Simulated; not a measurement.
## Gradients in ZrO₂ at several cell volumes

Reference cell: a structure deposited in the COD whose atoms were relaxed with PBE, the cell held.

Space group Pca2_1 (No. 29); a = 5.2600, b = 5.0680, c = 5.0770 Å.

```
site  Wyckoff  site symmetry       x       y       z
  Zr       4a              1  0.9690  0.7329  0.7535
  O5       4a              1  0.6315  0.9287  0.8894
  O9       4a              1  0.7672  0.4610  0.0011
```

One atom of each set is listed.

Computed with an electronic-structure code: DFT, PBE, plane waves and PAW, scalar-relativistic, 420 eV cutoff, Γ-centred 6×6×6 k-points, Fermi–Dirac smearing 0.02 eV.

The cell is scaled uniformly, and the ions relax again at each size.

Q: How do the gradients (10²¹ V/m²) respond?

A: 

```
V/V₀   Zr V_zz (η)   O5 V_zz (η)  O9 V_zz (η)
0.94   7.14 (0.22)  -2.64 (0.96)  2.28 (0.42)
0.96   6.03 (0.32)  -2.57 (0.86)  2.23 (0.33)
0.98   5.13 (0.53)  -2.54 (0.75)  2.17 (0.28)
1.00   4.42 (0.82)  -2.53 (0.65)  2.09 (0.23)
1.02  -4.22 (0.80)  -2.52 (0.55)  1.97 (0.19)
1.04  -4.60 (0.67)  -2.52 (0.47)  1.84 (0.18)
1.06  -5.12 (0.84)  -2.51 (0.40)  1.66 (0.19)
```

Logarithmic slopes d ln|V_zz|/d ln V over the series, for the sites that change steadily: O5 -0.3, O9 -2.5. Point charges on a uniformly scaled lattice would give −1; atoms that shift within the cell as it changes, and charge that moves in the bonds, make the difference.

At this cell the PBE pressure is 6 GPa, so with PBE the cell would grow if it were relaxed. Without spin–orbit coupling (the program notes it for Zr) the gradients can shift by some per cent, and by up to a factor of two, as the program warns. On some sites the largest principal value moves to another axis along the series, and the sign of V_zz can flip with it.

Timing: 7 timed runs behind this (inputs of 12 atoms) took 14 to 17 s of wall time each (median 15 s), on 4 threads of AMD EPYC 9R45 (Zen 5). Launch command: `dft run input.yaml --threads 4 --pin off --max-ram 8192MiB --backend cpu --events-out ev --progress --plain --runs-dir out`. The hosts were shared, so the times are rough. The program was a development build.
